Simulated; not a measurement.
## TiO2: Ge on a Ti site

Level of theory: PBEsol, no spin polarisation, scalar-relativistic; plane waves to 420 eV (PAW set soft_2), k-mesh 2×2×2 shifted by half a step.

The relaxed host crystal (Kohn–Sham gap 2.11 eV):

```cif
data_structure
_symmetry_space_group_name_H-M 'P 1'
_symmetry_Int_Tables_number 1
_cell_length_a 5.4719
_cell_length_b 5.4719
_cell_length_c 5.4719
_cell_angle_alpha 139.713
_cell_angle_beta 139.713
_cell_angle_gamma 58.290
_cell_volume 67.88
loop_
_atom_site_label
_atom_site_type_symbol
_atom_site_fract_x
_atom_site_fract_y
_atom_site_fract_z
_atom_site_occupancy
Ti1 Ti 0.00000 0.00000 0.00000 1
Ti2 Ti 0.75000 0.25000 0.50000 1
O1 O 0.95743 0.45743 0.50000 1
O2 O 0.20743 0.20743 0.00000 1
O3 O 0.54257 0.04257 0.50000 1
O4 O 0.79257 0.79257 0.00000 1
```

Supercell of 30 atoms, rows of the matrix [[0,-2,-1],[-1,0,-2],[2,1,2]] times the cell vectors; Ge on a Ti site at (0.000, 0.000, 0.000) in fractions of the cell above. Atoms are relaxed at the host's cell.

Distances from the Ge atom (Å), by shell of the perfect crystal:

```
shell      perfect crystal  relaxed, charge 0
  6 O  1.95 (1.93 to 1.98)               1.90
```

| charge | gap of the cell on the mesh (eV) | carriers |
| --- | --- | --- |
| 0 | 2.43 | none in the bands |

On this mesh the host's own supercell has a gap of 2.33 eV.

Formation energy of the neutral defect: 4.42 eV, taking atoms from and to the elements' standard states (no corrections for gases), so it belongs to those chemical potentials alone.

Caveats: semilocal functionals make gaps too small, which shifts levels too; small supercell, so energies and levels can be off by tenths of an eV; the atoms kept the symmetry of the start, so a distorted state could lie lower.

Run times: 4 of the runs behind this (inputs of 6 to 30 atoms) needed 2.5 to 28 s of wall time each, on 8 threads of Arm Neoverse V2. Of these: PBEsol single point (30 atoms), 2.5 s; PBEsol cell relaxation (6 atoms), 8.8 s; PBEsol relaxation (30 atoms), 28 s. Launch command: `dft run input.yaml --threads 8 --pin off --max-ram 16384MiB --backend cpu --events-out ev --progress --plain --runs-dir out`. The times give a sense of scale, and aren't a controlled comparison. The machines were shared, and the program was a development build.
